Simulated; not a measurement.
**BaSi3Pt: a prediction, then the measurements**

Method: DFT PBE, scalar-relativistic, plane waves, PAW.

Plane waves to 420 eV, a k mesh through Γ of 12×12×12 on the computed 5-atom cell and Gaussian smearing (0.10 eV); no spin polarisation.

Relaxed structure, symmetry kept:

```cif
data_structure
_symmetry_space_group_name_H-M 'I4mm'
_symmetry_Int_Tables_number 107
_cell_length_a 4.4399
_cell_length_b 4.4399
_cell_length_c 10.0856
_cell_angle_alpha 90.000
_cell_angle_beta 90.000
_cell_angle_gamma 90.000
_cell_volume 198.81
loop_
_atom_site_label
_atom_site_type_symbol
_atom_site_symmetry_multiplicity
_atom_site_Wyckoff_symbol
_atom_site_fract_x
_atom_site_fract_y
_atom_site_fract_z
_atom_site_occupancy
Ba1 Ba 2 a 0.50000 0.50000 0.10102 1
Si1 Si 2 a 0.50000 0.50000 0.49435 1
Si2 Si 4 b 0.50000 0.00000 0.35715 1
Pt1 Pt 2 a 0.00000 0.00000 0.24913 1
```

```json
{"Space group": "I4mm (No. 107)", "Volume per atom": "19.88 Å³", "Formation energy from the elements' standard states (uncorrected)": "-0.624 eV/atom", "Kohn–Sham band gap": "none (metal)", "Density of states at the Fermi level": "1.79 states/eV per cell", "Löwdin character within 0.5 eV of the Fermi level": "Si 3p 61 %, Pt 5d 13 %, Si 3s 10 %, unprojected 13 %", "Bader charges (e)": "Ba (1 in the cell) 1.17, Si (1 in the cell) -0.22, Si (2 in the cell) 0.25, Pt (1 in the cell) -1.45"}
```

Spin-orbit coupling is left out, which matters for the bands of heavy elements.

**Experimental background.**

From a printed reference work, monograph, for a bulk crystal of BaSi3Pt: lattice constant a 4.4009 Å; lattice constant c 10.013 Å.

A measured lattice constant a of BaSi3Pt is 4.4009 Å (a printed reference work, monograph); the calculated 4.440 Å misses it by +0.9 %. A measured lattice constant c of BaSi3Pt is 10.013 Å (a printed reference work, monograph); the calculated 10.086 Å misses it by +0.7 %. The calculation is for 0 K without zero-point motion.

Cost: 1 run of about 4.1 core-minutes, on Arm Neoverse V2 (shared hosts).